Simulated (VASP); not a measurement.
The system is ScF3.

```xyz
4
Lattice="4.0125 0.0000 0.0000 0.0000 4.0125 0.0000 0.0000 0.0000 4.0125" Properties=species:S:1:pos:R:3 pbc="T T T"
Sc    0.0000    0.0000    0.0000
F     0.0000    0.0000    2.0062
F     0.0000    2.0062    0.0000
F     2.0062    0.0000    0.0000
```

```yaml
Program: VASP 6.6.1
Task: relaxation of cell and atoms
Functional: PBE
Potentials_or_basis: VASP PAW PBE potentials, release 64 (Sc_sv, F_s)
Cutoff: 480 eV
k_mesh: 7 × 7 × 7
Occupations: fermi-dirac, width 0.05 eV
Spin: no spin polarisation
```

At the start: pressure 4.1 GPa; volume 16.15 Å³/atom.

**Question.** Where does the relaxation end?

**Answer.** Over 3 steps the energy falls by 8.5 meV/atom and the volume is 16.83 Å³/atom (+4.2 %); space group Pm-3m (No. 221, to 0.05 Å).

The path:
```csv
step,energy change (eV),largest force (eV/Å),pressure (GPa),volume (Å³)
1,0.0000,0.0000,4.14,64.60
2,-0.0279,0.0000,-1.58,68.58
3,-0.0341,0.0000,0.00,67.34
```

Final structure:
```
Sc F
1.0
     4.06840    0.00000    0.00000
     0.00000    4.06840    0.00000
     0.00000    0.00000    4.06840
Sc F
1 3
Direct
  0.00000 0.00000 0.00000
  0.00000 0.00000 0.50000
  0.00000 0.50000 0.00000
  0.50000 0.00000 0.00000
```

Cost: the PBE cell relaxation behind this (4 atoms in its input) took 32 s on one MPI rank of Intel Xeon 6975P-C (Granite Rapids). Launch command: `mpirun -np 1 vasp_std > vasp.out`. The host was shared, so the time is rough.
